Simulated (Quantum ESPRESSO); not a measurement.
TlI:

```
Tl I
1.0
     4.19800    0.00000    0.00000
     0.00000    4.19800    0.00000
     0.00000    0.00000    4.19800
Tl I
1 1
Direct
  0.00000 0.00000 0.00000
  0.50000 0.50000 0.50000
```

| Item | Value |
| --- | --- |
| Program | Quantum ESPRESSO 7.5 |
| Task | single point |
| Functional | PBE |
| Potentials or basis | SSSP 1.3 efficiency PBE |
| Cutoff | 748 eV |
| Density cutoff | 5987 eV |
| k mesh | 6 × 6 × 6 |
| Occupations | fermi-dirac, width 0.05 eV |
| Spin | no spin polarisation |

On this cell: pressure 1.0 GPa; largest force zero by symmetry; band gap on the k mesh 1.59 eV, indirect (least direct gap 1.97 eV).

The same run follows on a disturbed copy (atoms moved at random, drawn with an rms of 0.05 Å):

```
Tl I
1.0
     4.19800    0.00000    0.00000
     0.00000    4.19800    0.00000
     0.00000    0.00000    4.19800
Tl I
1 1
Direct
  0.99900 0.99330 0.00599
  0.49893 0.50474 0.49473
```

Question: What changes?

Answer: The energy moves by +0.3 meV/atom; pressure 1.0 GPa; largest force 0.019 eV/Å; band gap on the k mesh 1.59 eV, indirect (least direct gap 1.97 eV).

Forces in eV/Å, atoms in the order of the input:
```
Tl   0.000  0.013 -0.013
I    0.000 -0.013  0.013
```

Caveats: spin-orbit coupling is left out, which as a rule narrows the gap of such compounds by several tenths of an eV.

A k mesh can miss the band edges.

Run times: of two timed runs behind this (PBE single point; inputs of 2 atoms), the shorter needed 29 s of wall time and the longer 1.8 min, on one thread of Arm Neoverse V1. Launch command: `OMP_NUM_THREADS=1 pw.x -in pw.in > pw.out`. The hosts were shared with other jobs, which can slow a run.
